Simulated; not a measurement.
**LuVO4: which input changes reach the field gradients?**

Cell: an entry of the Crystallography Open Database (COD) (listed for 1173 K), taken as it stands.

```cif
data_LuVO4
_symmetry_space_group_name_H-M 'I4_1/amd:1'
_symmetry_Int_Tables_number 141
_cell_length_a 7.0454
_cell_length_b 7.0454
_cell_length_c 6.2951
_cell_angle_alpha 90.000
_cell_angle_beta 90.000
_cell_angle_gamma 90.000
loop_
_atom_site_label
_atom_site_type_symbol
_atom_site_symmetry_multiplicity
_atom_site_Wyckoff_symbol
_atom_site_fract_x
_atom_site_fract_y
_atom_site_fract_z
Lu Lu 4 a 0.0000 0.5000 0.2500
V V 4 b 0.0000 0.0000 0.5000
O O 16 h 0.0000 0.1879 0.3338
```

One atom of each set is listed; the run and its k-mesh use a cell of 12 atoms with edges of 5.89, 5.89, 5.89 Å.

Reference run. All values are calculated (DFT, PBE, plane waves and PAW, scalar-relativistic, 420 eV cutoff, Γ-centred 5×5×5 k-points, Fermi–Dirac smearing 0.02 eV), not measured.

It gives V_zz (10²¹ V/m²) Lu 15.65 (η 0.00), O -2.23 (η 0.59), V -2.03 (η 0.00). Each of these runs changes the input as listed (caps on SCF iterations aside):

A. hamiltonian.dispersion: not typed → d3bjatm
B. hamiltonian.hubbard: not typed → {sites: [{species: V, l: d, u_eff: 8.0}], double_counting: fll}; hamiltonian.pseudopotentials: {kind: paw} → {kind: paw, source: dft}; scf.occupations.width: 0.02 → not typed; scf.occupations.method: fermi_dirac → tetrahedron

Problem. Which of these changes matter for the gradients?

Solution. 

```csv
run,Lu V_zz (η),O V_zz (η),V V_zz (η),"largest change of a gradient tensor, all atoms",note
A,15.65 (0.00),-2.23 (0.59),-2.03 (0.00),0.00,converged
B,16.28 (0.00),2.80 (0.91),-2.22 (0.00),1.02,converged; another set of PAW files; cutoff taken 930 eV; on O the largest value lies along another axis
```

Run B moves them most, on O (V_zz from -2.23 to 2.80).

Run B changes hamiltonian.hubbard, hamiltonian.pseudopotentials together, so the table can't tell their shares apart.

On the reference run: The largest force is 1.4 eV/Å, so the atoms aren't at the calculated equilibrium and relaxing them would move these values. Without spin–orbit coupling the gradients at and beside Lu can be off by some per cent, at some sites by more.

Cost: 3 timed runs behind this (inputs of 12 atoms) took 28 to 99 s of wall time each, on one thread of Arm Neoverse V1. Launch command: `dft run input.yaml --threads 1 --pin off --max-ram 2560MiB --backend cpu --events-out ev --progress --plain --runs-dir out`. The hosts were shared with other jobs. The program was a development build.
